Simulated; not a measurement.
# Computed properties of Te2Rh

```
Te Rh
1.0
     3.93764    0.00000    0.00000
    -1.96882    3.41010    0.00000
     0.00000    0.00000    5.51256
Te Rh
2 1
Direct
  0.33333 0.66667 0.24868
  0.66667 0.33333 0.75132
  0.00000 0.00000 0.00000
```

Atom numbers follow the list: Te1, Te2, Rh3.

The cell is the one relaxed in the Materials Project (mp-228), not relaxed further here; entries there can be hypothetical.

Spin polarisation is left out, and whether a magnetic state lies lower isn't shown here.

No spin–orbit coupling, which matters for the heavy atoms here.

All numbers are computed: DFT, r2SCAN, all-electron LAPW, scalar-relativistic; DFT, r2SCAN, PAW with the program's default frozen-core files, scalar-relativistic.

For LAPW: a Γ-centred 11×11×7 k mesh, Fermi–Dirac smearing of 0.05 eV, basis error target 0.5 meV/atom, no spin polarisation. PAW takes a cutoff of 500 eV at this cell (files made with PBE, cores remade for this functional). The runs share mesh, smearing and spin set-up. Values come from LAPW unless marked.

```
Band gap                                                                                                               : none: with an odd electron count and no spin polarisation the bands can't all be full, a metal in this set-up (spin order or a larger cell could open a gap)
Stress xx, yy, zz (compression positive)                                                                               : -0.03, -0.03, 0.10 GPa
Largest force                                                                                                          : 0.009 eV/Å on Te1
Density of states at the Fermi level (0.2 eV bin)                                                                      : 1.74 states/eV per cell
Löwdin charges (with 0.20 e of the cell spilling out of the atomic basis, so their sizes and signs hang on that basis) : Te1 0.09, Rh3 0.01 e
Bader charges (from the PAW run)                                                                                       : Te1 +0.11, Rh3 -0.21 e
Volume per atom                                                                                                        : 166.5 bohr³
Pressure at this cell                                                                                                  : 0.1 kbar
```

Of two timed runs behind this (inputs of 3 atoms), the shorter took 34 s of wall time and the longer 61 s, on one thread (processor not recorded). Launch command: `dft run input.yaml --threads 1 --pin off --max-ram 4096MiB --backend cpu --events-out ev --progress --plain --runs-dir out`. The program was a development build.
